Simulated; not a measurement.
Crystal: Ta2O5.

```
CELL_PARAMETERS angstrom
4.41862 -3.32676 0.00000
4.41862 3.32676 0.00000
-4.17589 0.00000 4.45973
ATOMIC_POSITIONS crystal
Ta 0.79473 0.76807 0.88091
Ta 0.23193 0.20527 0.11909
O 0.01684 0.50278 0.03111
O 0.10721 0.08208 0.27369
O 0.91792 0.89279 0.72631
O 0.49722 0.98316 0.96889
O 0.54314 0.45686 0.50000
```

The cell comes from a database or a generator and needn't be the stable form of this composition.

- Program: an electronic-structure code
- Task: relaxation of cell and atoms
- Functional: PBEsol
- Dispersion: D4
- Potentials or basis: built-in PAW
- Cutoff: 420 eV (not typed: the program's choice for these potentials)
- k mesh: 6 × 6 × 6
- Occupations: fermi-dirac, width 0.05 eV
- Spin: no spin polarisation

At the start: volume 18.73 Å³/atom.

Problem. How do energy, volume and symmetry change on relaxing?

Solution. It ends after 16 steps and the volume is 17.36 Å³/atom (-7.3 %); space group C2/m (No. 12, to 0.05 Å).

Step by step:
| step | energy change (eV) | largest force (eV/Å) | volume (Å³) |
| --- | --- | --- | --- |
| 1 | 0.0000 | 0.5985 | 131.11 |
| 2 | -0.0841 | 0.3318 | 125.40 |
| 3 | -0.0918 | 0.1594 | 125.98 |
| 4 | -0.0957 | 0.0694 | 125.86 |
| 5 | -0.1159 | 0.2184 | 124.56 |
| 6 | -0.1187 | 0.0123 | 124.28 |
| 7 | -0.1189 | 0.0011 | 124.23 |
| 8 | -0.1065 | 0.0009 | 124.23 |
| 9 | -0.1112 | 0.0556 | 123.33 |
| 10 | -0.1135 | 0.0056 | 122.81 |
| 11 | -0.1144 | 0.0061 | 122.55 |
| 12 | -0.1101 | 0.0064 | 122.55 |
| 13 | -0.1131 | 0.0027 | 121.83 |
| 14 | -0.1109 | 0.0028 | 121.83 |
| 15 | -0.1120 | 0.0011 | 121.52 |
| 16 | -0.1110 | 0.0011 | 121.52 |

Final structure:
```
Ta O
1.0
     4.20301   -3.38331    0.19517
     4.20301    3.38331    0.19517
    -3.77514    0.00000    4.09761
Ta O
2 5
Direct
  0.79648 0.76534 0.88067
  0.23466 0.20352 0.11933
  0.01557 0.48443 0.00000
  0.10440 0.07326 0.28768
  0.92674 0.89560 0.71232
  0.51557 0.98443 0.00000
  0.51557 0.48443 0.50000
```

Caveat: the plane-wave basis is chosen anew once the cell has moved, so the energies of steps on either side of that aren't comparable; the pressure holds a Pulay correction of +0.5 GPa for the finite cutoff; the PAW data sets come from PBE, with cores solved anew for the run's functional, which leaves a small shift of forces and pressure.

Timing: the PBEsol+D4 cell relaxation behind this (7 atoms in its input) took 1.8 min of wall time on 4 threads of Arm Neoverse V2, with a peak memory of 0.59 GiB. Command: `dft run input.yaml --threads 4 --pin off --max-ram 11264MiB --backend cpu --events-out ev --progress --plain --runs-dir out`. The host was shared, so the time is rough. The program was a development build.
